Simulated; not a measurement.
# Field gradients of SiBr4 from run to run

Cell of run 1: an entry of the Crystallography Open Database (COD; perhaps a calculated or model structure), taken as it stands.

```xyz
20
Lattice="10.1319 0.0000 0.0000 0.0000 6.7002 0.0000 -2.2449 0.0000 9.9898" Properties=species:S:1:pos:R:3 pbc="T T T"
Si    1.0519    3.8848    6.4014
Si    5.7127    0.5347    8.5832
Si    6.8351    2.8154    3.5883
Si    2.1743    6.1655    1.4066
Br    0.6323    5.9390    5.8243
Br    6.1323    2.5889    9.1603
Br    7.2547    0.7612    4.1654
Br    1.7548    4.1113    0.8294
Br    1.9238    2.8221    4.7173
Br    7.0857    6.1722    0.2776
Br    5.9632    3.8781    5.2725
Br    0.8014    0.5280    9.7121
Br   -0.7977    2.9075    6.9965
Br    7.5622    6.2576    7.9882
Br    8.6847    3.7927    2.9933
Br    0.3248    0.4426    2.0016
Br    2.4473    3.8711    8.0689
Br    4.3173    0.5210    6.9157
Br    5.4397    2.8291    1.9208
Br    3.5697    6.1792    3.0741
```

Atom numbers follow the list; atoms alike are taken as one site, whose name carries the number of the first.

Relaxed positions (PBE, cell held):

```
CELL_PARAMETERS angstrom
10.13190 0.00000 0.00000
0.00000 6.70020 0.00000
-2.24488 0.00000 9.98977
ATOMIC_POSITIONS crystal
Si 0.25140 0.57496 0.64092
Si 0.74860 0.07496 0.85908
Si 0.74860 0.42504 0.35908
Si 0.25140 0.92504 0.14092
Br 0.19252 0.88638 0.58552
Br 0.80748 0.38638 0.91448
Br 0.80748 0.11362 0.41448
Br 0.19252 0.61362 0.08552
Br 0.30269 0.41983 0.46850
Br 0.69731 0.91983 0.03150
Br 0.69731 0.58017 0.53150
Br 0.30269 0.08017 0.96850
Br 0.08068 0.42054 0.69964
Br 0.91932 0.92054 0.80036
Br 0.91932 0.57946 0.30036
Br 0.08068 0.07946 0.19964
Br 0.42874 0.57201 0.81039
Br 0.57126 0.07201 0.68961
Br 0.57126 0.42799 0.18961
Br 0.42874 0.92799 0.31039
```

All runs are DFT with the program (plane waves and PAW, scalar-relativistic unless spin–orbit coupling is named, Γ-centred meshes, Fermi–Dirac smearing where given) in this cell.

Run 1: PBE, atoms as given; 420 eV, 3×4×3 k-points, smearing 0.02 eV.
Run 2: PBE, atoms relaxed; 420 eV, 3×4×3 k-points, smearing 0.02 eV.
Run 3: r2SCAN, at the relaxed atoms; 500 eV, 3×4×3 k-points, smearing 0.02 eV.

```csv
run,Br5 V_zz (η),Br9 V_zz (η),Br13 V_zz (η),Br17 V_zz (η)
1,47.9 (0.01),48.1 (0.02),47.8 (0.01),48.2 (0.02)
2,?,?,?,?
3,50.3 (0.01),50.5 (0.02),50.1 (0.01),50.5 (0.03)
```

V_zz in 10²¹ V/m²; 4 of the 5 sets of like atoms are followed.

Q: Estimate the row of run 2.

A: Br5: 50.6 (0.01); Br9: 50.8 (0.02); Br13: 50.3 (0.02); Br17: 50.8 (0.03). It lies nearest to run 3, from whose tensors on these sites it differs by 0.31 at most (largest principal value of the difference, on Br17). Taken one at a time, the positions of the atoms (as given or relaxed) move the tensors on these sites by up to 3.50 (largest principal value of the change, on Br5), the functional (r2SCAN with its higher cutoff) by 0.31 (Br17).

In run 1 the atoms aren't at the calculated equilibrium (largest force 0.61 eV/Å).

Run times: 3 timed runs behind this (inputs of 20 atoms) took 1.8 to 7.5 min of wall time each, on one thread of Arm Neoverse V1. Launch command: `dft run input.yaml --threads 1 --pin off --max-ram 3072MiB --backend cpu --events-out ev --progress --plain --runs-dir out`. The hosts were shared, so the times are rough. The program was a development build.
